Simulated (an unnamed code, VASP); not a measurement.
# Two plane-wave programs on InP

File INCAR:

```
SYSTEM = InP
PREC = Accurate
ENCUT = 520
EDIFF = 1E-6
ISMEAR = 0
SIGMA = 0.05
LREAL = .False.
LASPH = .True.
NELM = 80
ALGO = Normal
ISIF = 2
LWAVE = .False.
LCHARG = .False.
GGA = PE
NBANDS = 16
```

File KPOINTS:

```
Automatic mesh
0
Gamma
  8 8 8
  0 0 0
```

POSCAR

```
InP
1.0
    0.0073262500      2.9305000000      2.9305000000
    2.9305000000      0.0073262500      2.9305000000
    2.9378262500      2.9378262500      0.0000000000
In P
1 1
Direct
    0.0000000000      0.0000000000      0.0000000000
    0.7500000000      0.7500000000      0.7500000000
```

Input for the unnamed code:

```yaml
crystal:
  lattice:
    - [0.00732625, 2.9305, 2.9305]
    - [2.9305, 0.00732625, 2.9305]
    - [2.93782625, 2.93782625, 0.0]
  atoms:
    - { symbol: In, position: [0.0, 0.0, 0.0] }
    - { symbol: P, position: [0.75, 0.75, 0.75] }
basis:
  ecutwfc: 420
kpoints:
  mp_grid: { grid: [8, 8, 8] }
hamiltonian:
  xc: pbe
scf:
  occupations: { method: gaussian, width: 0.05 }
output:
  forces: true
  stress: true
  eigenvalues: true
```

Change from the starting cell: strain +0.0050 x Voigt [0, 0, 0, 0, 0, 1], atoms carried along.

Alike in both runs: task single point; functional PBE; k mesh 8 × 8 × 8; occupations gaussian, width 0.05 eV; no spin polarisation.

|  | VASP | unnamed code |
| --- | --- | --- |
| version | VASP 6.6.1 | unnamed code |
| potentials or method | VASP PAW PBE potentials, release 64 (In_d, P) | scalar-relativistic, plane waves, PAW |
| plane-wave cutoff (eV) | 520 | 420 |
| valence electrons in the cell | 18 | 18 |

The unnamed code gave:

| Property | Result |
| --- | --- |
| gap on the k mesh at the Fermi level (eV) | 0.71 |
| least direct gap on the mesh (eV) | 0.71 |
| pressure (GPa) | 3.3 |
| largest component of the traceless stress (GPa) | 0.36 |
| rms of the force components (eV/Å) | 0.025 |

Problem. Which values does VASP return?

Solution. gap on the k mesh at the Fermi level (eV): 0.70; least direct gap on the mesh (eV): 0.70; pressure (GPa): 3.3; largest component of the traceless stress (GPa): 0.36; rms of the force components (eV/Å): 0.025.

Atom by atom the forces differ by 0.000 eV/Å (rms over components).

Caveats: spin-orbit coupling is left out, which moves the levels of the heavy elements.

Time and hardware:

- unnamed code: 7.5 s of wall time on 1 thread of an Arm Neoverse V1, started by `dft run input.yaml --threads 1 --pin off --max-ram 2560MiB --backend cpu --events-out ev --progress --plain --runs-dir out`.

Each run was timed once on a shared host, so it is rough. A run may also have computed things that aren't shown. The unnamed code was a development build.
